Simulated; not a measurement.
The system is CaNi2.

```
Ni Ca
1.0
     0.00000    3.56266    3.56266
     3.56266    0.00000    3.56266
     3.56266    3.56266    0.00000
Ni Ca
4 2
Direct
  0.12500 0.12500 0.62500
  0.12500 0.62500 0.12500
  0.62500 0.12500 0.12500
  0.12500 0.12500 0.12500
  0.75000 0.75000 0.75000
  0.50000 0.50000 0.50000
```

The cell is a database's computed one.

Alike in all runs: program unnamed; functional PBE; potentials or basis built-in PAW; cutoff 420 eV (not typed: the program's choice for these potentials); k mesh 6 × 6 × 6; occupations fermi-dirac, width 0.05 eV.

Starts and where they ended:

```csv
start,free energy over the lowest (meV/atom),net moment (μB),site or absolute moments (μB),gap
"collinear spin, ferromagnetic start of up to 1.25 μB; fixed moment 5",356.4,5.00,Ni +0.99; Ca +0.15,-
"collinear spin, ferromagnetic start of up to 0.75 μB; fixed moment 3",111.5,3.00,Ni +0.63; Ca +0.06,-
"collinear spin, program default start; fixed moment 0",0.0,0.00,-,-
"collinear spin, ferromagnetic start of up to 1.5 μB; fixed moment 6",512.5,6.00,Ni +1.13; Ca +0.21,-
"collinear spin, ferromagnetic start of up to 1 μB; fixed moment 4",226.0,4.00,Ni +0.80; Ca +0.11,-
"collinear spin, ferromagnetic start of up to 0.5 μB; fixed moment 2",32.1,2.00,Ni +0.47; Ca +0.01,-
"collinear spin, ferromagnetic start of up to 2 μB; fixed moment 8",950.7,8.00,Ni +1.41; Ca +0.35,-
"collinear spin, ferromagnetic start of up to 0.25 μB; fixed moment 1",5.8,1.00,Ni +0.26; Ca -0.01,-
```

All polarised runs hold their moment fixed, so the table maps the energy against it. A still lower state may exist.

Caveats: the total moment is fixed, so each spin has its own Fermi level.

Timing: 8 timed runs behind this (PBE single point; inputs of 6 atoms) took 3.8 to 7.5 s of wall time each (median 7 s), on 2 threads of Arm Neoverse V2. Launch command: `dft run input.yaml --threads 2 --pin off --max-ram 5632MiB --backend cpu --events-out ev --progress --plain --runs-dir out`. The hosts were shared, so the times are rough. The program was a development build.
